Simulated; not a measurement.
# ZrS2, before and after

Recipe of this trial structure of ZrS2: random cell by space group and Wyckoff sites (P2/m, No. 10). Its size is a rough estimate.

start.cif

```cif
data_structure
_symmetry_space_group_name_H-M 'P2/m'
_symmetry_Int_Tables_number 10
_cell_length_a 3.0135
_cell_length_b 4.8519
_cell_length_c 4.9603
_cell_angle_alpha 90.000
_cell_angle_beta 98.008
_cell_angle_gamma 90.000
_cell_volume 71.82
loop_
_atom_site_label
_atom_site_type_symbol
_atom_site_symmetry_multiplicity
_atom_site_Wyckoff_symbol
_atom_site_fract_x
_atom_site_fract_y
_atom_site_fract_z
_atom_site_occupancy
Zr1 Zr 1 c 0.00000 0.00000 0.50000 1
S1 S 2 i 0.00000 0.27041 0.00000 1
```

Computed with DFT PBE, scalar-relativistic, plane waves, PAW. Cutoff 420 eV, Gaussian smearing, Γ-centred meshes. Cell and atoms relax first on a coarse mesh and then on a finer one. In between, the cell is made exact in the group found at 0.06 Å. In metals the finer mesh still leaves noise of several meV/atom or more. The steps can't lower the symmetry of their start. No spin polarisation in the relaxation; trial moments died out in a coarse test.

end.cif

```cif
data_structure
_symmetry_space_group_name_H-M 'P4/mmm'
_symmetry_Int_Tables_number 123
_cell_length_a 3.2372
_cell_length_b 3.2372
_cell_length_c 6.7594
_cell_angle_alpha 90.000
_cell_angle_beta 90.000
_cell_angle_gamma 90.000
_cell_volume 70.84
loop_
_atom_site_label
_atom_site_type_symbol
_atom_site_symmetry_multiplicity
_atom_site_Wyckoff_symbol
_atom_site_fract_x
_atom_site_fract_y
_atom_site_fract_z
_atom_site_occupancy
Zr1 Zr 1 c 0.50000 0.50000 0.00000 1
S1 S 2 g 0.00000 0.00000 0.21764 1
```

The symmetry goes from P2/m (No. 10) to P4/mmm (No. 123). The volume per atom shrinks by 1.4 %, from 23.9 to 23.6 Å³. The shortest distance goes from 2.23 Å (S–S) to 2.72 Å (Zr–S). The energy falls by about 1.1 eV/atom (the start's value is from the coarse mesh). The end is written in a standard setting, so origin, axes and order of atoms can differ from the start's.

For ZrS2, the volume per atom is 23.6 Å³, the density is 3.6 g/cm³ and the energy over the elements is −1.13 eV/atom. The gap on the 14×14×8 mesh of the 3-atom cell is 0 eV (a metal).

Energies over the elements count from the elements' standard structures at the same level, with no fitted energy shifts.

The last run used Gaussian smearing of 0.10 eV. Weakly bound directions are ill-defined at this level, which has no dispersion term. The reference form of S is held partly by dispersion forces, which this level lacks. Symmetry constrained the relaxation, so the result can be a saddle point. In all, the 4 runs took 3.6 min on 1 thread of Intel(R) Xeon(R) Processor @ 2.70GHz (shared host). Another cell of ZrS2 relaxed alike, in P-3m1 (a cell as deposited in COD), lies 0.43 eV/atom lower, so this cell isn't the stable form at this level.
